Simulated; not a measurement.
# YNi2B2C (I4/mmm): equation of state

An exercise on one series of results from a longer session: the logs are not shown, and one member is left open.

Program: an electronic-structure code. Level of theory: DFT PBE, scalar-relativistic, plane waves, PAW. These are calculated values, not measurements.

## Starting point

Symmetry: I4/mmm, No. 139, tetragonal system. Conventional cell: a = 3.542 Å, b = 3.542 Å, c = 10.420 Å, α = 90.00°, β = 90.00°, γ = 90.00°. Y (site symmetry 4/mmm) is surrounded by 4 C at 2.50 Å. Around Ni (site symmetry -4m2) lie 4 B at 2.09 Å. B (site symmetry 4mm) has 1 C at 1.49 Å and 4 Ni at 2.09 Å as nearest neighbours. C (site symmetry 4/mmm) has 2 B at 1.49 Å as nearest neighbours.

Structure file:

```
Y Ni B C
1.0
    -1.77083    1.77083    5.21011
     1.77083   -1.77083    5.21011
     1.77083    1.77083   -5.21011
Y Ni B C
1 2 2 1
Direct
  0.50000 0.50000 0.00000
  0.75000 0.25000 0.50000
  0.25000 0.75000 0.50000
  0.14340 0.14340 0.00000
  0.85660 0.85660 0.00000
  0.00000 0.00000 0.00000
```

An earlier run at PBE left this cell at 10.892 Å³/atom and 0.02 GPa (16×16×16 mesh).

Volume factors to run: 0.980, 1.020, 0.960, 1.040.

Set-up of the first run:

input.yaml reads:

```yaml
crystal:
  lattice:
    - [-1.7589454297, 1.7589454297, 5.1751381308]
    - [1.7589454297, -1.7589454297, 5.1751381308]
    - [1.7589454297, 1.7589454297, -5.1751381308]
  atoms:
    - { symbol: "Y", position: [0.5, 0.5, 0.0] }
    - { symbol: Ni, position: [0.75, 0.25, 0.5] }
    - { symbol: Ni, position: [0.25, 0.75, 0.5] }
    - { symbol: B, position: [0.1434025606, 0.1434025606, 0.0] }
    - { symbol: B, position: [0.8565974394, 0.8565974394, 0.0] }
    - { symbol: C, position: [0.0, 0.0, 0.0] }
basis:
  ecutwfc: 420
  ecutrho_ratio: 4
kpoints:
  mp_grid: { grid: [16, 16, 16] }
hamiltonian:
  xc: pbe
scf:
  occupations: { method: gaussian, width: 0.05 }
output:
  forces: true
  stress: true
  eigenvalues: true
relax:
  f_tol: 0.01
  max_steps: 40
  cell: { stress_tol: 0.1, fix: [volume] }
```

The run is started by

```
$ dft run input.yaml --threads 2 --pin off --max-ram 5120MiB --backend cpu --events-out ev --progress --plain --runs-dir out
```

Among the steps run: At 0.980 of the relaxed volume; Scaling the volume by 1.020; Volume × 0.960; Scaling the volume by 1.040.

One table of the session follows, with a row left open; its other results are not shown here.

```
volume (Å³/atom)  energy (meV/atom)  pressure (GPa)
          10.456              10.75            8.19
          10.674               2.61            3.90
          10.892               0.00            0.02
          11.110                  ?               ?
          11.328               9.28           -6.60
```

Estimate the missing values for volume (Å³/atom) = 11.110.

Worked estimate for «energy (meV/atom)». A straight line through the neighbours (10.892, 0.00) and (11.328, 9.28) gives 0.00 + (9.28 − 0.00) × (11.110 − 10.892) / (11.328 − 10.892) = 4.64; a parabola fitted to 3 rows on both sides gives 2.22.

The run gave: energy (meV/atom): 2.39; pressure (GPa): -3.46. In «energy (meV/atom)» the line misses by +2.25 and the parabola by -0.17.

volume (Å³/atom), energy (meV/atom) and a bar:
```
    10.46       10.7 ##############################
    10.67        2.6 #######
    10.89        0.0 
    11.11        2.4 #######
    11.33        9.3 ##########################
```

Wall-clock times with 6 atoms in the input, where recorded: PBE fixed-volume relaxation (4 runs), 83 to 88 s each; PBE single point, 2.4 min. They ran on 2 threads of Arm Neoverse V1. The times give a sense of scale, and aren't a controlled comparison. The hosts were shared, so the times are rough. The program was a development build.
